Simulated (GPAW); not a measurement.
SrO:

```
CELL_PARAMETERS angstrom
0.00000 2.56630 2.56630
2.56630 0.00000 2.56630
2.56630 2.56630 0.00000
ATOMIC_POSITIONS crystal
Sr 0.50000 0.50000 0.50000
O 0.00000 0.00000 0.00000
```

```yaml
Program: GPAW 26.7.0
Task: relaxation of cell and atoms
Functional: PBEsol
Dispersion: D3(BJ)
Potentials_or_basis: PAW data sets generated in the run's folder for this functional
Cutoff: 800 eV
Basis: pw
k_mesh: 9 × 9 × 9
Occupations: fermi-dirac, width 0.05 eV
Spin: no spin polarisation
```

At the start: pressure -2.5 GPa; volume 16.90 Å³/atom.

Problem. How do energy, volume and symmetry change on relaxing?

Solution. Over 7 steps the energy falls by 3.3 meV/atom and the volume is 16.38 Å³/atom (-3.1 %); space group Fm-3m (No. 225, to 0.05 Å).

Step by step:
```
step  energy change (eV)  largest force (eV/Å)  pressure (GPa)  volume (Å³)
   1              0.0000                0.0000           -2.55        33.80
   2             -0.0019                0.0000           -2.19        33.67
   3             -0.0047                0.0000           -1.50        33.42
   4             -0.0066                0.0000           -0.56        33.09
   5             -0.0066                0.0000            0.51        32.74
   6             -0.0066                0.0000            0.49        32.74
   7             -0.0067                0.0000            0.45        32.76
```

Final structure:
```
Sr O
1.0
     0.00000    2.53954    2.53954
     2.53954    0.00000    2.53954
     2.53954    2.53954    0.00000
Sr O
1 1
Direct
  0.50000 0.50000 0.50000
  0.00000 0.00000 0.00000
```

Caveat: the real-space grid changes only in steps as the cell moves.

The PBEsol+D3(BJ) cell relaxation behind this (2 atoms in its input) took 1.8 min on one thread of Arm Neoverse V1. The host was shared with other jobs.
